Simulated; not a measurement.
Runs of the program on HfS2. It takes space group P-3m1 (No. 164, trigonal). Conventional cell: a = 3.640 Å, b = 3.640 Å, c = 6.056 Å, α = 90.00°, β = 90.00°, γ = 120.00°. Hf (site symmetry -3m) is surrounded by 6 S at 2.54 Å. Around S (site symmetry 3m) lie 3 Hf at 2.54 Å. The cell is a database's computed one.

```tsv
task	level	potentials or basis	spin	U	cell	k mesh	cutoff (eV)	smearing	start of the occupations	double counting	hubbard projectors	basis xc grid	other functionals evaluated on the density	basis error allowed	other keys	mesh quality	gap on the mesh (eV)	pressure (GPa)	moment (μB)	relaxed volume (Å³/atom)	largest force (eV/Å)
single point	PBE	all-electron LAPW, scalar-relativistic	off	-	as given	4 × 4 × 2	234	fermi-dirac 0.02 eV	-	-	-	-	-	0.002 eV/atom	-	coarse	1.18	2.3	-	-	0.19
relaxation of cell and atoms	PBEsol+U	all-electron LAPW, inner shells corrected to Dirac's equation	off	Hf d U = 5.3 eV	relaxed	8 × 8 × 5	-	fermi-dirac 0.05 eV	auto	amf	ortho-atomic	-	-	0.002 eV/atom	-	not flagged	1.35	0.0	-	22.52	-
single point	r2SCAN+D3(BJ)+U	all-electron LAPW, scalar-relativistic	off	Hf d U = 6 eV	as given	-	255	methfessel-paxton 0.05 eV	auto	fll	ortho-atomic	2	LDA, revPBE, BLYP	0.001 eV/atom	basis.xc_grid = 2	not flagged	2.73	6.0	-	-	0.50
relaxation of cell and atoms	PBEsol+D3(BJ)+U	all-electron LAPW, scalar-relativistic	off	Hf d U = 6.2 eV	relaxed from: cell stretched	8 × 8 × 5	-	cold 0.1 eV	auto	fll	atomic	-	-	0.001 eV/atom	scf.convergence.dr2_threshold = 1e-08	not flagged	1.32	0.0	-	21.27	-
single point	RPBE+D3(BJ)+U	all-electron LAPW, relativistic spinors	SOC, no magnetisation	Hf d U = 6 eV	as given	6 × 6 × 4	255	gaussian 0.1 eV	auto	fll	ortho-atomic	-	-	0.001 eV/atom	scf.algorithm = density_mixing	not flagged	2.42	(b)	-	-	0.23
projected density of states	PBEsol	all-electron LAPW, point nuclei	collinear, ferromagnetic start	-	volume scaled by 1.15	8 × 8 × 5	228	fermi-dirac 0.1 eV	-	-	-	-	-	0.001 eV/atom	-	not flagged	1.22	-11.0	0.00	-	1.41
single point	PBE	all-electron LAPW, scalar-relativistic	off	-	as given	4 × 4 × 2	222	fermi-dirac 0.03 eV	-	-	-	-	-	0.003 eV/atom	-	coarse	1.18	2.3	-	-	0.19
density of states	PBE+D4+U	all-electron LAPW, scalar-relativistic	collinear, ferromagnetic start, moments held on the sites	Hf d U = 5 eV	as given	-	255	methfessel-paxton 0.05 eV	auto	fll	ortho-atomic	-	-	0.001 eV/atom	-	not flagged	(a)	-	0.00	-	0.72
```

Estimate the missing entries.

(a) 0.70; (b) -1.3.

Caveats: some runs use coarse meshes; spin-orbit coupling is left out, which moves the levels of the heavy elements (some runs); U is the effective U less J, on atomic orbitals that reach past the spheres (some runs); this functional lacks dispersion, which binds the layers, so the pressure and a relaxed spacing across them are unreliable (some runs); an odd mesh through Γ misses points on the zone boundary, where band edges often lie (some runs); the starting moments weren't kept (some runs); the dispersion damping was fitted for another functional or another form of the correction (some runs); the SCF stop doesn't bound the stress (some runs).

A k mesh can miss the band edges, and rows without SOC leave out spin-orbit coupling on Hf.

The runs don't all hold the same shells in valence.

Time and hardware: 8 timed runs behind this (inputs of 3 atoms) took 2.9 to 78 s of wall time each (median 21 s), on 2 threads of various AMD EPYC and Intel Xeon processors. Of these: PBE single point (2 runs), 2.9 to 7.4 s each; r2SCAN+D3(BJ)+U single point, 5.7 s; PBEsol+U cell relaxation, 19 s; RPBE+D3(BJ)+U single point with spin-orbit coupling, 24 s; PBEsol+D3(BJ)+U cell relaxation, 78 s. Launch command of the longest: `dft run input.yaml --threads 2 --pin off --max-ram 5120MiB --backend cpu --events-out ev --progress --plain --runs-dir out`. Each time covers all that its run computed. The hosts were shared, and the program was a development build.
